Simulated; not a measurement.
**Which way does SnO2 + ZrS2 ⇌ SnS2 + ZrO2 run?**

Plane-wave DFT with scalar-relativistic PAW potentials, cutoff 500 eV, Γ-centred meshes chosen by cell and gap, Gaussian smearing with energies taken to zero width. Every cell was relaxed (cell and atoms) in a run of its own, within the symmetry of its start. Functional: r2SCAN.

Total energies hold large constants for each element; a whole number of eV per atom of each element is taken off below, which cancels in a balanced reaction.

```tsv
compound	lowest structure computed	structures tried	V (Å³/atom)	gap on mesh (eV)	E (eV per formula unit, common shift removed)
SnO2	P4_2/mnm	10	12.08	1.77	-5.2140
ZrS2	P-3m1	5	23.98	1.37	-5.0467
SnS2	P-3m1	2	24.44	1.90	-0.7480
ZrO2	P2_1/c	12	11.81	4.16	-11.2279
```

Task: Work out the reaction energy at 0 K.

Result: ΔE = E(SnS2) + E(ZrO2) − E(SnO2) − E(ZrS2) = -1.715 eV, or -165 kJ per mole of reaction (-286 meV/atom). The right side is lower: Sn takes S and Zr takes O. Pauling's electronegativities (Zr 1.33, Sn 1.96; O 3.44, S 2.58) would pair Zr with O, the most ionic bond; the result follows that. All four are computed as solids; where they are solids at ordinary conditions entropy changes little. A lower structure that wasn't tried would shift the value, and mixed crystals may lie lower than either side.

Each cell of SnS2, ZrS2 holds layers, and r2SCAN describes their binding at middle range but leaves out its long-range dispersion part.

Run times: 4 timed runs behind this (r2SCAN cell relaxation; inputs of 3 to 12 atoms) took 14 s to 5.3 min of wall time each, on 1 to 2 threads of Arm Neoverse V2 or Intel Xeon 6975P-C (Granite Rapids). Launch command of the longest: `dft run input.yaml --threads 2 --pin off --max-ram 5120MiB --backend cpu --events-out ev --progress --plain --runs-dir out`. The hosts were shared, and the program was a development build.
